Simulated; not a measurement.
**Relaxation of ZnPd**

These are results of DFT PBEsol, scalar-relativistic, plane waves, PAW, not measurements. Run with 420 eV cutoff, 14×14×12 k-mesh, Gaussian smearing of 0.10 eV, no spin polarisation.

What was changed: biaxial strain in the a-b plane, c and atoms relaxed: -1.0 %.

Command:

```bash
dft run input.yaml --threads 1 --pin off --max-ram 1331MiB --backend cpu --events-out ev --progress --plain --runs-dir out
```

Input:

```yaml
crystal:
  lattice:
    - [2.8244393716, 0.0, 0.0]
    - [0.0, 2.8244393716, 0.0]
    - [0.0, 0.0, 3.3866724087]
  atoms:
    - { symbol: Zn, position: [0.5, 0.5, 0.5] }
    - { symbol: Pd, position: [0.0, 0.0, 0.0] }
basis:
  ecutwfc: 420
kpoints:
  mp_grid: { grid: [14, 14, 12] }
hamiltonian:
  xc: pbesol
scf:
  occupations: { method: gaussian, width: 0.1 }
output:
  forces: true
  stress: true
  eigenvalues: true
relax:
  adjacent_minimum: "off"
  f_tol: 0.008
  max_steps: 40
  cell: { stress_tol: 0.015, fix: [a, b, gamma] }
```

F is the free energy. Steps run on the plane waves of an earlier cell, but the last one, and at times one on the way, on a freshly chosen basis, so a repeated geometry can differ a little in energy. The held parts of the cell keep their stress, so P needn't end at zero.

Steps:

```csv
step,F − F(1) (eV),largest force component (eV/Å),V (Å³/atom),P (GPa)
1,0.0000,0.000,13.509,2.53
2,-0.0009,0.000,13.590,1.50
3,-0.0009,0.000,13.609,1.26
4,-0.0010,0.000,13.609,1.26
```

Relaxed structure:

```
CELL_PARAMETERS angstrom
2.82444 0.00000 0.00000
0.00000 2.82444 0.00000
0.00000 0.00000 3.41179
ATOMIC_POSITIONS crystal
Zn 0.50000 0.50000 0.50000
Pd 0.00000 0.00000 0.00000
```

The structure is tetragonal, space group P4/mmm (No. 123). The conventional cell has a = 2.824 Å, b = 2.824 Å, c = 3.412 Å, α = 90.00°, β = 90.00°, γ = 90.00°. Zn (site symmetry 4/mmm) is surrounded by 8 Pd at 2.63 Å and 4 Zn at 2.82 Å. Pd (site symmetry 4/mmm) is surrounded by 8 Zn at 2.63 Å and 4 Pd at 2.82 Å.

The run converged. The run took roughly 30 core-seconds.